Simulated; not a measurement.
# SiO2 (P3_121): notebook, part 2 of 2

## 3. Band structure, LDA

Input file input.yaml:

```yaml
crystal:
  lattice:
    - [4.9149661767, 0.0, 0.0]
    - [-2.4574830884, 4.2564855678, 0.0]
    - [0.0, 0.0, 5.43130114]
  atoms:
    - { symbol: Si, position: [0.46891141, 0.0, 0.3333333333] }
    - { symbol: Si, position: [0.0, 0.46891141, 0.6666666667] }
    - { symbol: Si, position: [0.53108859, 0.53108859, 0.0] }
    - { symbol: O, position: [0.85582882, 0.58660571, 0.8817756867] }
    - { symbol: O, position: [0.73077689, 0.14417118, 0.5484423533] }
    - { symbol: O, position: [0.41339429, 0.26922311, 0.21510902] }
    - { symbol: O, position: [0.14417118, 0.73077689, 0.4515576467] }
    - { symbol: O, position: [0.58660571, 0.85582882, 0.1182243133] }
    - { symbol: O, position: [0.26922311, 0.41339429, 0.78489098] }
kpoints:
  mp_grid: { grid: [6, 6, 5] }
  band_path:
    path:
      - [0.0, 0.0, 0.0]
      - [0.5, 0.0, 0.0]
      - [0.3333333333, 0.3333333333, 0.0]
      - [0.0, 0.0, 0.0]
      - [0.0, 0.0, 0.5]
      - [0.5, 0.0, 0.5]
      - [0.3333333333, 0.3333333333, 0.5]
      - [0.0, 0.0, 0.5]
    npoints: 12
scf:
  occupations: { method: fermi_dirac, width: 0.05 }
hamiltonian:
  xc: lda
  pseudopotentials: { kind: all_electron, lapw: { basis_error: 0.002 } }
output:
  forces: true
  stress: true
  eigenvalues: true
```

Potentials or basis: all-electron LAPW, scalar-relativistic.

The run is started by

```
$ dft run input.yaml --threads 8 --pin off --max-ram 24576MiB --backend cpu --events-out ev --progress --plain --runs-dir out
```

The program printed:

```text
Warning: RAYON_NUM_THREADS=8 ignored (pool sized by the plan → 8); use --threads N
[... 68 lines left out ...]
  k-point 2: bands = ["-496.6362", "-496.6362", "-496.6362", "-496.6362", "-496.6362", "-496.6362", "-128.2931", "-128.2931", "-128.2930", "-85.1680", "-85.1678", "-85.1677", "-85.1552", "-85.1547", "-85.1546", "-85.1526", "-85.1524", "-85.1517", "-15.9890", "-15.6326", "-14.1129", "-14.0532", "-14.0483", "-14.0048", "-6.4418", "-3.7622", "-3.1261", "-2.7442", "-2.7169", "-1.8375", "-0.0466", "0.1764", "0.2415", "0.7239", "0.9264", "0.9932", "1.1442", "1.3170", "1.6555", "2.4995", "2.7254", "2.7397", "9.9316", "11.0633", "11.5776", "11.9595", "12.6695", "13.1026", "13.9613", "14.3497", "14.3770"]
  k-point 26: bands = ["-496.6362", "-496.6362", "-496.6362", "-496.6362", "-496.6362", "-496.6362", "-128.2931", "-128.2931", "-128.2931", "-85.1679", "-85.1679", "-85.1678", "-85.1550", "-85.1549", "-85.1548", "-85.1524", "-85.1521", "-85.1520", "-15.6889", "-15.1651", "-14.9414", "-14.1516", "-14.1080", "-14.0765", "-5.0771", "-4.5889", "-3.6944", "-2.4065", "-2.1617", "-2.1389", "-0.4499", "-0.0011", "0.0153", "0.8617", "0.8916", "0.9286", "1.7699", "1.7754", "1.9410", "2.1746", "2.2155", "2.4093", "11.6088", "12.0961", "12.3209", "12.6344", "12.7167", "12.7618", "13.5293", "13.6456", "14.1451"]
```

Run time: 38 s. Hardware: 8 threads of AMD EPYC 7R13 (Zen 3), shared host; peak memory 1.3 GiB.

What came out:

| Property | Result |
| --- | --- |
| Free energy | -35823.7095 eV |
| Pressure | -1.9 GPa |
| Largest force | 0.049 eV/Å |
| Band gap on the k mesh | 5.71 eV, indirect (least direct gap 6.03 eV) |
| Band gap along the path | 5.71 eV, indirect (least direct gap 6.01 eV) |

Forces in eV/Å, atoms in the order of the input:
```
Si   0.008  0.000  0.000
Si  -0.004  0.007  0.000
Si  -0.004 -0.007  0.000
O   -0.038 -0.027 -0.017
O   -0.005  0.046 -0.017
O    0.042 -0.019 -0.017
O    0.042  0.019  0.017
O   -0.005 -0.046  0.017
O   -0.038  0.027  0.017
```

Stress tensor (GPa, compression positive):
```
-1.74  0.00  0.00
 0.00 -1.74  0.00
 0.00  0.00 -2.09
```

Levels at the corners of the path, in eV from the valence-band top:
| point | band 40 | band 41 | band 42 | band 43 | band 44 | band 45 |
| --- | --- | --- | --- | --- | --- | --- |
| Γ | -0.70 | -0.31 | -0.31 | 5.71 | 8.99 | 8.99 |
| M | -0.77 | -0.27 | -0.04 | 7.99 | 8.70 | 9.39 |
| K | -0.43 | -0.43 | 0.00 | 8.63 | 8.63 | 9.11 |
| Γ | -0.70 | -0.31 | -0.31 | 5.71 | 8.99 | 8.99 |
| A | -0.22 | -0.22 | -0.09 | 7.66 | 7.66 | 8.68 |
| L | -0.85 | -0.60 | -0.18 | 8.68 | 9.12 | 9.32 |
| H | -0.77 | -0.58 | -0.58 | 8.78 | 9.45 | 9.45 |
| A | -0.22 | -0.22 | -0.09 | 7.66 | 7.66 | 8.68 |

Expect the measured gap to be larger: semilocal functionals such as LDA lack the derivative discontinuity.

## 4. Band structure, PBEsol

input.yaml: that of step 3 with these lines changed.

```diff
@@ -31,3 +31,3 @@
 hamiltonian:
-  xc: lda
+  xc: pbesol
   pseudopotentials: { kind: all_electron, lapw: { basis_error: 0.002 } }
```

Potentials or basis: all-electron LAPW, scalar-relativistic.

The run is started by

```
$ dft run input.yaml --threads 8 --pin off --max-ram 24576MiB --backend cpu --events-out ev --progress --plain --runs-dir out
```

The program printed:

```text
Warning: RAYON_NUM_THREADS=8 ignored (pool sized by the plan → 8); use --threads N
[... 68 lines left out ...]
  k-point 2: bands = ["-498.5176", "-498.5176", "-498.5176", "-498.5176", "-498.5176", "-498.5176", "-128.5789", "-128.5789", "-128.5788", "-84.8883", "-84.8881", "-84.8880", "-84.8744", "-84.8739", "-84.8738", "-84.8716", "-84.8714", "-84.8707", "-15.9202", "-15.5697", "-14.0835", "-14.0241", "-14.0196", "-13.9783", "-6.1762", "-3.5026", "-2.8628", "-2.4750", "-2.4463", "-1.5687", "0.2130", "0.4340", "0.4912", "0.9910", "1.1843", "1.2599", "1.3982", "1.5716", "1.9178", "2.7484", "2.9731", "2.9867", "10.3104", "11.4516", "12.0105", "12.3279", "13.0385", "13.5081", "14.3849", "14.7540", "14.7651"]
  k-point 26: bands = ["-498.5176", "-498.5176", "-498.5176", "-498.5176", "-498.5176", "-498.5176", "-128.5789", "-128.5788", "-128.5788", "-84.8882", "-84.8882", "-84.8881", "-84.8742", "-84.8741", "-84.8739", "-84.8715", "-84.8712", "-84.8710", "-15.6278", "-15.1096", "-14.8904", "-14.1184", "-14.0772", "-14.0469", "-4.8216", "-4.3342", "-3.4366", "-2.1346", "-1.8912", "-1.8672", "-0.1828", "0.2635", "0.2863", "1.1130", "1.1426", "1.1807", "2.0225", "2.0227", "2.1958", "2.4237", "2.4671", "2.6615", "11.9188", "12.5182", "12.7110", "13.0111", "13.1332", "13.1897", "13.9291", "14.0510", "14.5560"]
```

bands.tsv:

```text
# k_distance	band_0	band_1	band_2	band_3	band_4	band_5	band_6	band_7	band_8	band_9	band_10	band_11	band_12	band_13	band_14	band_15	band_16	band_17	band_18	band_19	band_20	band_21	band_22	band_23	band_24	band_25	band_26	band_27	band_28	band_29	band_30	band_31	band_32	band_33	band_34	band_35	band_36	band_37	band_38	band_39	band_40	band_41	band_42	band_43	band_44	band_45	band_46	band_47	band_48	band_49	band_50
[... 97 lines left out ...]
4.611324	-504.619499	-504.619499	-504.619499	-504.619499	-504.619499	-504.619499	-134.680766	-134.680766	-134.680688	-90.990237	-90.989976	-90.989976	-90.976256	-90.975718	-90.975718	-90.973445	-90.973445	-90.972560	-21.859986	-21.859986	-20.155299	-20.124119	-20.124119	-20.078996	-12.327474	-9.254650	-9.254650	-8.580805	-8.580805	-7.633385	-5.734915	-5.734915	-5.661423	-5.009784	-5.009784	-4.822973	-4.822973	-4.532340	-4.206081	-3.224413	-3.224413	-3.092196	4.787419	4.787419	5.865602	6.535803	6.535803	7.502988	8.461611	8.461611	8.565573
```

Run time: 40 s. Hardware: 8 threads of AMD EPYC 7R13 (Zen 3), shared host; peak memory 1.2 GiB.

What came out:

```yaml
Free_energy: -35894.9576 eV
Pressure: 2.5 GPa
Largest_force: 0.176 eV/Å
Band_gap_on_the_k_mesh: 5.84 eV, indirect (least direct gap 6.15 eV)
Band_gap_along_the_path: 5.84 eV, indirect (least direct gap 6.13 eV)
```

Forces on the atoms (eV/Å):
```
Si   0.027  0.000  0.000
Si  -0.014  0.024  0.000
Si  -0.014 -0.024  0.000
O    0.056  0.142  0.087
O    0.095 -0.119  0.087
O   -0.151 -0.023  0.087
O   -0.151  0.023 -0.087
O    0.095  0.119 -0.087
O    0.056 -0.142 -0.087
```

Levels at the corners of the path, in eV from the valence-band top:
```
point  band 38  band 39  band 40  band 41  band 42  band 43  band 44  band 45  band 46  band 47
    Γ    -1.01    -1.01    -0.70    -0.31    -0.31     5.84     9.13     9.13     9.61     9.61
    M    -1.10    -1.02    -0.77    -0.27    -0.04     8.10     8.85     9.52     9.55    10.38
    K    -1.21    -1.21    -0.44    -0.44     0.00     8.76     8.76     9.26    10.24    10.36
    Γ    -1.01    -1.01    -0.70    -0.31    -0.31     5.84     9.13     9.13     9.61     9.61
    A    -1.53    -1.20    -0.22    -0.22    -0.09     7.79     7.79     8.87     9.54     9.54
    L    -1.15    -0.88    -0.85    -0.60    -0.18     8.75     9.22     9.50     9.66    10.05
    H    -0.94    -0.94    -0.76    -0.58    -0.58     8.84     9.61     9.61     9.92     9.92
    A    -1.53    -1.20    -0.22    -0.22    -0.09     7.79     7.79     8.87     9.54     9.54
```

Expect the measured gap to be larger: semilocal functionals such as PBEsol lack the derivative discontinuity.

## 5. Band structure, r2SCAN

input.yaml: that of step 4 with these lines changed.

```diff
@@ -31,3 +31,3 @@
 hamiltonian:
-  xc: pbesol
+  xc: r2scan
   pseudopotentials: { kind: all_electron, lapw: { basis_error: 0.002 } }
```

The run is started by

```
$ dft run input.yaml --threads 8 --pin off --max-ram 24576MiB --backend cpu --events-out ev --progress --plain --runs-dir out
```

It took 41 s on 8 threads of AMD EPYC 7R13 (Zen 3), shared host; peak memory 1.4 GiB.

Results (log left out):

```
Free energy             : -35995.9310 eV
Pressure                : 0.0 GPa
Largest force           : 0.020 eV/Å
Band gap on the k mesh  : 6.61 eV, indirect (least direct gap 6.91 eV)
Band gap along the path : 6.61 eV, indirect (least direct gap 6.89 eV)
```

Forces in eV/Å, atoms in the order of the input:
```
Si   0.004  0.000  0.000
Si  -0.002  0.003  0.000
Si  -0.002 -0.003  0.000
O   -0.005  0.016  0.011
O    0.016 -0.004  0.011
O   -0.011 -0.012  0.011
O   -0.011  0.012 -0.011
O    0.016  0.004 -0.011
O   -0.005 -0.016 -0.011
```

Stress tensor (GPa, compression positive):
```
 0.13  0.00  0.00
 0.00  0.13  0.00
 0.00  0.00 -0.18
```

Levels at the corners of the path, in eV from the valence-band top:
| point | band 38 | band 39 | band 40 | band 41 | band 42 | band 43 | band 44 | band 45 | band 46 | band 47 |
| --- | --- | --- | --- | --- | --- | --- | --- | --- | --- | --- |
| Γ | -1.02 | -1.02 | -0.70 | -0.30 | -0.30 | 6.61 | 10.09 | 10.09 | 10.61 | 10.61 |
| M | -1.11 | -1.03 | -0.78 | -0.27 | -0.04 | 8.98 | 9.71 | 10.52 | 10.54 | 11.34 |
| K | -1.22 | -1.22 | -0.44 | -0.44 | 0.00 | 9.65 | 9.65 | 10.17 | 11.33 | 11.36 |
| Γ | -1.02 | -1.02 | -0.70 | -0.30 | -0.30 | 6.61 | 10.09 | 10.09 | 10.61 | 10.61 |
| A | -1.52 | -1.21 | -0.22 | -0.22 | -0.09 | 8.61 | 8.61 | 9.76 | 10.62 | 10.62 |
| L | -1.14 | -0.89 | -0.85 | -0.60 | -0.18 | 9.81 | 10.22 | 10.34 | 10.55 | 10.94 |
| H | -0.94 | -0.94 | -0.77 | -0.58 | -0.58 | 9.95 | 10.53 | 10.53 | 10.91 | 10.91 |
| A | -1.52 | -1.21 | -0.22 | -0.22 | -0.09 | 8.61 | 8.61 | 9.76 | 10.62 | 10.62 |

r2SCAN opens gaps a little over a GGA but as a rule still falls short of measured ones.

## 6. Overview

| level | cutoff (eV) | gap on the mesh (eV) | pressure (GPa) | largest force (eV/Å) |
| --- | --- | --- | --- | --- |
| PBE | 510 | 5.96 | 5.5 | 0.28 |
| LDA | 511 | 5.71 | -1.9 | 0.05 |
| PBEsol | 510 | 5.84 | 2.5 | 0.18 |
| r2SCAN | 510 | 6.61 | 0.0 | 0.02 |

Alike in all rows: task band structure; potentials or basis all-electron LAPW, scalar-relativistic; no spin polarisation; cell as given; k mesh 6 × 6 × 5; smearing fermi-dirac 0.05 eV; basis error allowed 0.002 eV/atom.

On the cell as given the gap runs from 5.71 eV (LDA) to 6.61 eV (r2SCAN). The pressure there spans -1.9 GPa (LDA) to 5.5 GPa (PBE); a positive pressure means that this level wants a larger cell, a negative one a smaller.

Compare energies only between runs with the same functional and basis.
